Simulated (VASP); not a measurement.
**TlBr (strained database structure): one PBE single-point calculation in two programs**

```
CELL_PARAMETERS angstrom
0.00000 3.36541 3.30169
3.36541 0.00000 3.30169
3.36541 3.36541 0.00000
ATOMIC_POSITIONS crystal
Tl 0.00000 0.00000 0.00000
Br 0.50000 0.50000 0.50000
```

Each program uses its own PAW datasets. VASP's cell holds 20 valence electrons and the unnamed code's 20. The unnamed code's stress includes a Pulay correction; VASP's doesn't.

Cutoffs: 520 eV in VASP, 420 eV in the unnamed code. k meshes: 6×6×6 and 6×6×6.

|  | VASP | unnamed code |
| --- | --- | --- |
| gap between bands v and c | 2.18 eV | 2.17 eV |
| least direct gap | 2.18 eV | 2.17 eV |
| pressure | 0.7 GPa | 0.7 GPa |

Band v is the last that the valence electrons fill when counted band by band, and c is the next. Levels in eV from the top of v, the unnamed code:

```tsv
point	v−1	v	c	c+1
Γ	-1.58	-1.58	6.09	6.09
X	-2.18	-2.07	5.14	5.84
K	-1.90	-1.37	4.12	5.09
L	-1.44	0.00	2.17	4.11
W	-2.55	-0.88	3.88	4.99
```

VASP:

```csv
point,v−1,v,c,c+1
Γ,-1.58,-1.58,6.09,6.09
X,-2.17,-2.06,5.14,5.84
K,-1.89,-1.37,4.13,5.10
L,-1.44,0.00,2.18,4.11
W,-2.54,-0.87,3.88,5.00
```

Run time: the PBE single point behind this (2 atoms in its input) needed 32 s of wall time on one MPI rank of Intel Xeon Platinum 8488C. Command: `mpirun -np 1 vasp_std`. The host was shared with other jobs, which can slow a run.
